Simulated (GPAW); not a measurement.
The system is SrMn2P2.

```
Sr Mn P
1.0
     3.85173    0.00000    0.00000
    -1.92586    3.33569    0.00000
     0.00000    0.00000    7.12575
Sr Mn P
1 2 2
Direct
  0.00000 0.00000 0.00000
  0.33333 0.66667 0.61223
  0.66667 0.33333 0.38777
  0.33333 0.66667 0.29406
  0.66667 0.33333 0.70594
```

The cell is a database's computed one.

Base run:

* Program: GPAW 26.7.0
* Functional: PBE
* Potentials or basis: GPAW PAW data sets (gpaw-data 1.2.1)
* Cutoff: 600 eV
* Basis: pw
* k mesh: 6 × 6 × 3
* Occupations: fermi-dirac, width 0.05 eV
* Spin: collinear spin, ferromagnetic start
* Starting moments: [0.0, 4.0, 4.0, 0.0, 0.0] μB
* Hubbard terms: Mn d U = 4 eV

Its results: band gap on the k mesh none (metal or under the smearing width); pressure 23.9 GPa; net moment 8.79 μB per cell; site moments Sr +0.04; Mn +4.06; P -0.06 μB; largest force 3.338 eV/Å.

**Question.** After a change of settings the same cell gave: band gap on the k mesh none (metal or under the smearing width); pressure 27.2 GPa; net moment 9.16 μB per cell; site moments Sr +0.04; Mn +4.21; P -0.05 μB; largest force 3.734 eV/Å. Which change was it?
A. hubbard terms from Mn d U = 4 eV to Mn d U = 5 eV
B. hubbard terms from Mn d U = 4 eV to none
C. hubbard terms from Mn d U = 4 eV to Mn d U = 6 eV

**Answer.** A.

Caveats: only a ferromagnetic start was run, and an antiferromagnetic order may lie lower in energy; the U is typed as a test and isn't derived for this compound; forces of over 1 eV/Å show positions far from the minimum, so gaps and moduli don't describe the material at rest.

Wall times with 5 atoms in the input: PBE+U single point (4 runs), 99 s to 2.3 min each; PBE single point, 1.8 min. They ran on one thread of Arm Neoverse V2. The times give a sense of scale, and aren't a controlled comparison. The hosts were shared with other jobs.
